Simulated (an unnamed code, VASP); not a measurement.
This is a calculation of CsI for the unnamed code.

File input.yaml:

```yaml
crystal:
  lattice:
    - [4.5667, 0.0, 0.0]
    - [0.0, 4.5667, 0.0]
    - [0.0, 0.0, 4.5667]
  atoms:
    - { symbol: Cs, position: [0.0, 0.0, 0.0] }
    - { symbol: I, position: [0.5, 0.5, 0.5] }
kpoints:
  mp_grid: { grid: [4, 4, 4] }
scf:
  occupations: { method: fermi_dirac, width: 0.04 }
hamiltonian:
  xc: pbe
  pseudopotentials: { kind: all_electron, lapw: { basis_error: 0.003 } }
output:
  forces: true
  stress: true
  eigenvalues: true
```

Potentials or basis: all-electron LAPW, scalar-relativistic.

Launch:

```bash
$ dft run input.yaml --threads 1 --pin off --max-ram 2560MiB --backend cpu --events-out ev --progress --plain --runs-dir out
```

Task: Set up the same calculation for VASP 6.6.1. Potentials there: VASP PAW PBE potentials, release 64 (Cs_sv, I).

Result: As run (the cutoff follows the program's own potentials):

File INCAR:

```
  PREC = Accurate
  ENCUT = 520
  EDIFF = 1E-6
  ISMEAR = -1
  SIGMA = 0.04
  LREAL = False
  LASPH = True
  NELM = 60
  ALGO = Fast
  ISIF = 2
  LWAVE = False
  LCHARG = True
  GGA = PE
  LELF = True
  LVHAR = True
  NBANDS = 15
```

Contents of KPOINTS:

```
Automatic mesh
0
Gamma
  4 4 4
```

File POSCAR:

```
CsI
1.0
    4.5667000000      0.0000000000      0.0000000000
    0.0000000000      4.5667000000      0.0000000000
    0.0000000000      0.0000000000      4.5667000000
Cs I
1 1
Direct
    0.0000000000      0.0000000000      0.0000000000
    0.5000000000      0.5000000000      0.5000000000
```

Potentials or basis: VASP PAW PBE potentials, release 64 (Cs_sv, I).

Run with:

```bash
$ cat potpaw_PBE.64/Cs_sv/POTCAR potpaw_PBE.64/I/POTCAR > POTCAR
$ mpirun -np 1 vasp_std > vasp.out
```

Both were run:

|  | VASP | unnamed code | unnamed code less VASP |
| --- | --- | --- | --- |
| gap on the k mesh at the Fermi level (eV) | 3.87 | 3.89 | +0.014 |
| least direct gap on the mesh (eV) | 3.96 | 3.97 | +0.010 |
| pressure (GPa) | 0.8 | 0.8 | -0.06 |

The unnamed code ran all-electron here, so the differences hold the error of VASP's frozen core and of both bases.

Caveats: spin-orbit coupling is left out, which moves the levels of the heavy elements. Expect the measured gap to be larger: semilocal functionals such as PBE lack the derivative discontinuity. A k mesh can miss the band edges.

Run times:

- unnamed code: 1.6 s of wall time on 1 thread of an Intel Xeon 6975P-C (Granite Rapids), started by `dft run input.yaml --threads 1 --pin off --max-ram 2560MiB --backend cpu --events-out ev --progress --plain --runs-dir out`.

Each time is that of a single run on a shared host, so it is rough. A run may also have computed things that aren't shown. The unnamed code was a development build. These times show the scale of the cost.
